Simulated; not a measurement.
# CaGe₂: checking dH/dP = V

Theory: DFT PBEsol, scalar-relativistic, plane waves, PAW. (420 eV cutoff, 12×12×12 k-mesh, Gaussian smearing of 0.10 eV, no spin polarisation)

Starting point, cell and atoms relaxed:

```yaml
crystal:
  lattice:
    - [1.97478, 1.14014, 5.19555]
    - [-1.97478, 1.14014, 5.19555]
    - [0.00000, -2.28028, 5.19555]
  atoms:
    - { symbol: Ca, position: [0.00000, 0.00000, 0.00000] }
    - { symbol: Ge, position: [0.79781, 0.79781, 0.79781] }
    - { symbol: Ge, position: [0.20219, 0.20219, 0.20219] }
```

Cell and atoms were relaxed at each target pressure within the start's symmetry (R-3m), at zero temperature; other phases can be more stable under pressure. H = E + PV with P the target; E is the free energy at the smearing used, whose derivative the pressure is, per atom and counted from zero pressure. The mesh named is that at zero pressure; some other pressures ran on another.

```
P (GPa) V (Å³/atom) E − E0 (meV) H − H0 (meV)
      0       23.396           0.0           0.0
      3       22.286           9.9         427.2
      8       20.893          56.5        1099.8
     15       19.470         157.0        1979.8
     30       17.437         435.0        3700.0
     60       14.915        1125.2        6710.8
```

Question: Thermodynamics gives dH/dP = V along a relaxed path. Integrate V over P by the trapezoid rule and compare with the computed enthalpies.

Answer: With 1 eV/Å³ = 160.22 GPa, each step adds the mean volume times ΔP / 160.22:
| P (GPa) | ∫V dP (meV) | H − H0 (meV) | difference (meV) |
| --- | --- | --- | --- |
| 3 | 427.7 | 427.2 | 0.5 |
| 8 | 1101.4 | 1099.8 | 1.7 |
| 15 | 1983.2 | 1979.8 | 3.4 |
| 30 | 3710.8 | 3700.0 | 10.9 |
| 60 | 6739.7 | 6710.8 | 29.0 |

V(P) curves upward, so the trapezoid rule runs high; integrating a smooth curve through the same points puts that excess at about 29.6 meV at 60 GPa, against the 29.0 meV found.

Question: At 60 GPa, how much of the enthalpy change is stored energy and how much is the PV term?

Answer: E rises by 1125 meV/atom and PV is 60 × 14.915 / 160.22 = 5586 meV/atom, so PV makes 83 % of ΔH. So between rival structures at high pressure a small difference in volume can outweigh the difference in energy: 1 % of this volume is worth 55.9 meV/atom at this pressure.

Question: What bulk modulus do the lowest pressures give?

Answer: From the pressures that the runs reached, -3.00 GPa (24.902 Å³) and 2.99 GPa (22.286 Å³), B = −ΔP/Δln V = 5.99 / 0.1110 = 54 GPa, a mean over that range.

Timing: 7 of the runs behind this (inputs of 3 atoms) took 34 to 73 s of wall time each (median 55 s), on one thread (processor not recorded). Among them: PBEsol cell relaxation, 58 s. The program was a development build.
